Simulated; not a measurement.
Ca2AsI (started from an entry of an open crystallographic database) was relaxed with 3 functionals in a plane-wave code, cell and atoms free, the symmetry of the start kept (meshes: PBE 6×6×6, r2SCAN 6×6×6, PBEsol 6×6×6). Spin-unpolarised throughout; all numbers are computed.

The PBE result:
```yaml
crystal:
  lattice:
    - [2.19998, 1.27016, 7.50335]
    - [-2.19998, 1.27016, 7.50335]
    - [0.00000, -2.54031, 7.50335]
  atoms:
    - { symbol: Ca, position: [0.23096, 0.23096, 0.23096] }
    - { symbol: Ca, position: [0.76904, 0.76904, 0.76904] }
    - { symbol: As, position: [0.50000, 0.50000, 0.50000] }
    - { symbol: I, position: [0.00000, 0.00000, 0.00000] }
```

The symmetry is R-3m (No. 166, trigonal); a = 4.400 Å, c = 22.510 Å in the conventional setting, 31.45 Å³ an atom. Ca has 3 As at 2.92 Å and 3 I at 3.43 Å; As has 6 Ca at 2.92 Å; I has 6 Ca at 3.43 Å.

**Question.** Order the functionals by the relaxed volume, smallest first.
A. r2SCAN
B. PBE
C. PBEsol

**Answer.** C (29.79 Å³/atom), A (31.02 Å³/atom), B (31.45 Å³/atom).

**Question.** What lattice does r2SCAN give?

**Answer.** a = 4.383 Å, c = 22.372 Å; the volume differs by -1.4 % from PBE's. Ca is surrounded by 3 As at 2.91 Å and 3 I at 3.41 Å; As is surrounded by 6 Ca at 2.91 Å; I is surrounded by 6 Ca at 3.41 Å.

**Question.** What lattice does PBEsol give?

**Answer.** a = 4.328 Å, c = 22.035 Å; the volume differs by -5.3 % from PBE's. Ca has 3 As at 2.88 Å and 3 I at 3.35 Å; As has 6 Ca at 2.88 Å; I has 6 Ca at 3.35 Å.

**Question.** Held at the r2SCAN cell, what mean stress does PBE find, and does its sign point to its own minimum?

**Answer.** Yes. PBE +0.44 GPa, and its relaxed volume is +1.4 % from r2SCAN's. Compression counts positive, so a positive stress asks for a larger cell.

Wall time of the runs with 4 atoms in the input: PBE band structure, 9.8 s; PBE relaxation, 12 s; PBEsol relaxation, 21 s; r2SCAN relaxation, 26 s. They ran on 2 threads (processor not recorded). Launch command: `dft run input.yaml --threads 2 --pin off --max-ram 2211MiB --backend cpu --events-out ev --progress --plain --runs-dir out`. This isn't a like-for-like benchmark. The program was a development build.
